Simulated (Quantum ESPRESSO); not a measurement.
# ZrTi under changes of volume

One of the cells (20.594 Å³/atom); the others are scaled copies at fixed shape and fractional positions:

```
CELL_PARAMETERS angstrom
3.10899 0.00000 0.00000
-1.55450 2.69247 0.00000
0.00000 0.00000 4.92047
ATOMIC_POSITIONS crystal
Zr 0.00000 0.00000 0.00000
Ti 0.33333 0.66667 0.50000
```

The cell comes from a database or a generator and needn't be the stable form of this composition.

- Program: Quantum ESPRESSO 7.5
- Functional: PBE
- Potentials or basis: SSSP 1.3 efficiency PBE
- Cutoff: 748 eV
- Density cutoff: 5987 eV
- k mesh: 10 × 10 × 6
- Occupations: fermi-dirac, width 0.05 eV
- Spin: no spin polarisation

| volume (Å³/atom) | energy over the lowest point (meV/atom) | pressure (GPa) |
| --- | --- | --- |
| 19.359 | ? | ? |
| 19.771 | 7.43 | 3.7 |
| 20.182 | 0.99 | 1.5 |
| 20.594 | 0.00 | -0.6 |
| 21.006 | 3.98 | -2.4 |
| 21.418 | 12.50 | -4.1 |
| 21.830 | 25.16 | -5.6 |

Task: What does the run at 19.359 Å³/atom give?

Result: Energy over the lowest point 19.84 meV/atom; pressure 6.1 GPa.

Worked out: A Birch-Murnaghan fit of order 3 (a polynomial in V^(-2/3)) to the other rows has its minimum at 20.47 Å³/atom with B0 = V·E''(V) = 99 GPa and B' = 3.6 at fixed shape and positions, which overstates the stiffness. It gives 19.87 meV/atom at 19.359 Å³/atom, against the run's 19.84, and -dE/dV = 6.1 GPa, against 6.1.

Energies are extrapolated to zero smearing.

Time and hardware: 7 timed runs behind this (PBE single point; inputs of 2 atoms) needed 53 to 63 s of wall time each (median 54 s), on one thread of Arm Neoverse V1. Launch command: `OMP_NUM_THREADS=1 pw.x -in pw.in > pw.out`. The hosts were shared with other jobs, which can slow a run.
